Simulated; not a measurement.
## PbSb: strain energy, fitted

PbSb, Fm-3m, a = 6.383 Å. The structure is a Materials Project entry; whether it is the stable form wasn't checked. The program: PBE, PAW, 420 eV, Γ-centred 10×10×8 mesh on 4 atoms, Gaussian smearing 0.10 eV; no spin polarisation. Series: equal strain along all axes, cell held, atoms fixed by symmetry; x is the strain in per cent. y is the free energy over the unstrained cell, V0 = 32.504 Å³/atom.

```
x (%) y (meV/atom)
 -6.0             ?
 -4.0         70.60
 -2.0         15.86
  0.0          0.00
  2.0         14.96
  4.0         54.27
  6.0        112.74
```

Problem. Fit y = c2 x² + c3 x³ to the other rows, turn c2 into a modulus, and predict the missing energy.

Solution. Least squares on the rows shown. y = 3.8970 x² − 0.12739 x³. In eV per unit strain² c2 is 38.97; the stiffness is B for this strain (E = 9/2 B V0 ε², shape held): 2 × 38.97 × 160.2 / (9 × 32.504) = 43 GPa. The unstrained cell keeps some stress along the strain, worth a slope of 0.38 meV/atom per %, which the form leaves out. At x = -6.0 the fit asked for gives 167.81 meV/atom. The run gave 174.19 meV/atom, so the fit is 6.38 meV/atom too low, 3.7 % of the span of the series, against an rms of 0.38 meV/atom on the fitted rows. The row lies outside the fitted range. With a term in x⁴ added, a fit to the same known rows predicts 167.68 meV/atom, no real gain.

Spin–orbit coupling is left out, which can shift energies with elements as heavy as these.

Run times: 7 of the runs behind this (PBE single point; inputs of 4 atoms) took 25 to 34 s of wall time each (median 32 s), on one thread (processor not recorded). The program was a development build.
